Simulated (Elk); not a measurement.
# Energy loss in LiAg (Pm-3m) at finite momentum

```
CELL_PARAMETERS angstrom
3.16800 0.00000 0.00000
0.00000 3.16800 0.00000
0.00000 0.00000 3.16800
ATOMIC_POSITIONS crystal
Li 0.00000 0.00000 0.00000
Ag 0.50000 0.50000 0.50000
```

Level of theory, where no other is named: LDA, all-electron APW+lo in Elk 11.2.3 with local patches, scalar-relativistic. k mesh 8×8×8, line width of 0.136 eV, RKmax 7.5. Cell and positions are as listed in the database, not relaxed.

Random-phase approximation with local fields up to 2.2 bohr⁻¹ and an energy cutoff (emaxrf) of 36 eV, q along [100], window to 25 eV, curves smoothed by a further Gaussian of 0.3 eV.

Where does the highest loss peak inside the window lie at each momentum transfer?

```
q (Å⁻¹)  peak (eV)  height
  0.248       8.63    0.93
  0.496       8.93    1.01
  0.744       9.72    0.90
```

The highest peak can change from one feature to another as q grows.

Tabulate −Im 1/ε(q, E).

| E (eV) | q = 0.25 | q = 0.50 | q = 0.74 |
| --- | --- | --- | --- |
| 0.8 | 0.018 | 0.028 | 0.043 |
| 1.4 | 0.029 | 0.058 | 0.070 |
| 2.0 | 0.036 | 0.079 | 0.103 |
| 2.6 | 0.038 | 0.080 | 0.088 |
| 3.2 | 0.044 | 0.077 | 0.093 |
| 3.8 | 0.154 | 0.079 | 0.099 |
| 4.4 | 0.286 | 0.119 | 0.107 |
| 5.0 | 0.314 | 0.197 | 0.096 |
| 5.6 | 0.311 | 0.220 | 0.146 |
| 6.2 | 0.441 | 0.233 | 0.172 |
| 6.8 | 0.713 | 0.373 | 0.238 |
| 7.4 | 0.728 | 0.587 | 0.249 |
| 8.0 | 0.911 | 0.700 | 0.303 |
| 8.6 | 0.932 | 0.922 | 0.461 |
| 9.2 | 0.855 | 0.958 | 0.761 |
| 9.8 | 0.740 | 0.819 | 0.901 |
| 10.4 | 0.639 | 0.709 | 0.851 |
| 11.0 | 0.614 | 0.587 | 0.752 |
| 11.6 | 0.543 | 0.580 | 0.668 |
| 12.2 | 0.612 | 0.670 | 0.649 |
| 12.8 | 0.781 | 0.730 | 0.710 |
| 13.4 | 0.748 | 0.759 | 0.667 |
| 14.0 | 0.727 | 0.687 | 0.633 |
| 14.6 | 0.571 | 0.602 | 0.545 |
| 15.2 | 0.491 | 0.506 | 0.569 |
| 15.8 | 0.574 | 0.563 | 0.650 |
| 16.4 | 0.715 | 0.737 | 0.771 |
| 17.0 | 0.797 | 0.849 | 0.830 |
| 17.6 | 0.743 | 0.722 | 0.700 |
| 18.2 | 0.696 | 0.647 | 0.575 |
| 18.8 | 0.690 | 0.650 | 0.591 |
| 19.4 | 0.839 | 0.765 | 0.650 |
| 20.0 | 0.848 | 0.763 | 0.671 |
| 20.6 | 0.811 | 0.749 | 0.632 |
| 21.2 | 0.875 | 0.785 | 0.725 |
| 21.8 | 0.693 | 0.651 | 0.672 |
| 22.4 | 0.603 | 0.605 | 0.592 |
| 23.0 | 0.545 | 0.524 | 0.477 |
| 23.6 | 0.443 | 0.425 | 0.400 |
| 24.2 | 0.420 | 0.417 | 0.417 |
| 24.8 | 0.430 | 0.408 | 0.394 |

Keep in mind: filled d bands lie too high at this level, so their transitions start too early; this read-out of Elk was held against a second program or published values on a few crystals only; spectra summed at the mesh points alone; local fields cut at few waves; the k mesh is coarse, so small wiggles aren't features, and a higher peak can lie above the window.

Timing: 3 timed runs behind this (inputs of 2 atoms) needed 80 s of wall time each, on one thread of Arm Neoverse V1. Launch command: `OMP_NUM_THREADS=1 elk`. The hosts were shared, so the times are rough.
